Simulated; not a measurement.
# Ti$_{5}$Te$_{4}$ from LDA upwards

The starting cell is an entry of the Crystallography Open Database (1961):

```
CELL_PARAMETERS angstrom
-5.08200 5.08200 1.88600
5.08200 -5.08200 1.88600
5.08200 5.08200 -1.88600
ATOMIC_POSITIONS crystal
Ti 0.00000 0.00000 0.00000
Ti 0.37520 0.31440 0.68960
Ti 0.31440 0.62480 0.93920
Ti 0.62480 0.68560 0.31040
Ti 0.68560 0.37520 0.06080
Te 0.27970 0.05890 0.33860
Te 0.05890 0.72030 0.77920
Te 0.72030 0.94110 0.66140
Te 0.94110 0.27970 0.22080
```

Atoms and cell were relaxed at zero pressure with plane-wave PAW DFT (one set of PAW datasets, made under PBE, for all functionals; 420 eV, r2SCAN 500 eV; 5×5×5 Γ-centred mesh, fermi-dirac occupations of width 0.100 eV; no spin polarisation, no spin-orbit coupling, no dispersion correction), keeping the symmetry (I4/m, No. 87).

**Question.** How do the functionals compare with each other and with the entry?

**Answer.** The relaxed conventional cells:

| functional | a (Å) | c (Å) | volume (Å³/atom) | formation energy (eV/atom) |
| --- | --- | --- | --- | --- |
| LDA | 9.998 | 3.629 | 20.15 | -0.773 |
| PBEsol | 10.086 | 3.661 | 20.69 | -0.751 |
| PBE | 10.237 | 3.735 | 21.74 | -0.687 |
| r2SCAN | 10.206 | 3.757 | 21.74 | -0.774 |
| the entry | 10.164 | 3.772 | 21.65 | – |

LDA gives the smallest volume and PBE the largest, 7.9 % more, the usual order, since LDA overbinds and PBE's gradient terms loosen the lattice. Against the entry's volume: LDA -6.9 %, PBEsol -4.4 %, PBE +0.4 %, r2SCAN +0.4 %. No verdict is drawn from this: the entry is old or was flagged in a check, so the entry may be off as well as the functionals. The formation energies span 0.09 eV an atom.

Caveats: each relaxation keeps the start's symmetry, so a distorted cell may lie lower; computed cells are at 0 K with fixed nuclei, while the entry holds thermal expansion, often some tenths of a per cent in volume and more in soft crystals; no spin-orbit coupling, which moves formation energies of heavy elements; formation energies are at zero smearing against the elements' usual phases under the same functional, gases as free molecules, uncorrected.

Cost: 5 timed runs behind this (inputs of 9 atoms) took 12 to 34 s of wall time each (median 14 s), on 4 threads of AMD EPYC 9R45 (Zen 5). Launch command: `dft run input.yaml --threads 4 --pin off --max-ram 10240MiB --backend cpu --events-out ev --progress --plain --runs-dir out`. The hosts were shared, and the program was a development build.
